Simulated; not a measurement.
## Cu2O with arsenic replacing O: Gradients around a point defect

Defect: arsenic replacing O, cell charge -1, 24 atoms; a supercell of Cu2O (cuprite type, Pn-3m) built from a COD entry, with the ions relaxed around the defect (PBE).

Space group I-43m (No. 217); a = 8.5200 Å.

```
site  Wyckoff  site symmetry       x       y       z
 Cu1       8c            .3m  0.1476  0.1476  0.1476
 Cu2      24g            ..m  0.1163  0.1163  0.6328
  As       2a           -43m  0.0000  0.0000  0.0000
 O18       6b          -42.m  0.0000  0.0000  0.5000
 O21       8c            .3m  0.2711  0.2711  0.2711
```

One atom of each set is listed; the run and its k-mesh use a cell of 24 atoms with edges of 7.38, 7.38, 7.38 Å.

Computed with an electronic-structure code: DFT, PBE, plane waves and PAW, scalar-relativistic, 420 eV cutoff, Γ-centred 3×3×3 k-points, Fermi–Dirac smearing 0.01 eV, cell charge -1.

V_zz is the principal component of the electric field gradient with the largest magnitude, η = (V_xx − V_yy)/V_zz and C_Q = eQV_zz/h.

Moments used: Q(75As) = 311.0 mb; Q(63Cu) = -220.0 mb; Q(17O) = -25.58 mb.

The last gradient column comes from a run on the pure host: its own cell of 6 atoms at the same lattice, PBE, 8×8×8 k-points, ions relaxed with PBE. Small differences can come from the two k-meshes. Its pressure is 3 GPa.

Question: List the sites by distance from the defect with their parameters.

Answer: The run is not spin-polarised.

```csv
site,atoms alike,distance (Å),to the next image (Å),V_zz (10²¹ V/m²),η,C_Q (MHz),V_zz (η) in the pure host
As,1,0.00,7.38,0.00,–,0,O 0.00
Cu1,4,2.18,5.20,-8.99,0.00,47.8,-5.30 (0.00)
O21,4,3.38,4.00,-3.13,0.00,1.94,0.00
Cu2,12,3.43,4.76,-7.19,0.31,38.3,-5.30 (0.00)
O18,3,4.26,4.26,0.44,0.00,-0.271,0.00
```

Against the pure host, among the host's own atoms, the gradient tensor moves most on Cu1 at 2.18 Å, by 3.69 along its most changed direction (V_zz from -5.30 to -8.99); on O18, the farthest listed (4.26 Å), it moves by 0.44.

The impurity has 4 Cu at 2.18 Å.

The defect repeats with the cell of 24 atoms, so it feels its images. O18 lies about as near to a second image as to the first, so V_zz and η there (zeros too) aren't those beside a lone defect. The relaxation keeps the site symmetry -43m of the start, so the impurity can't leave its site; a start off the site could end lower. A uniform background compensates the cell's charge. Semilocal functionals underestimate gradients at Cu(I) with two or three neighbours, in Cu₂O by a fifth to nearly a half. With a gap of 0.7 eV on this mesh, small gradients can still move by 0.1 × 10²¹ V/m² or more as the k-mesh gets denser. The cell keeps the host's lattice, and with the defect in it the PBE pressure is 13 GPa (in a charged cell this depends on the convention for the mean potential).

Timing: of two timed runs behind this (inputs of 6 to 24 atoms), the shorter needed 25 s of wall time and the longer 3.3 min, on one thread of AMD EPYC 7R43 (Zen 3) or Arm Neoverse N1. Launch command: `dft run input.yaml --threads 1 --pin off --max-ram 3072MiB --backend cpu --events-out ev --progress --plain --runs-dir out`. The machines were shared, so the times are rough. The program was a development build.
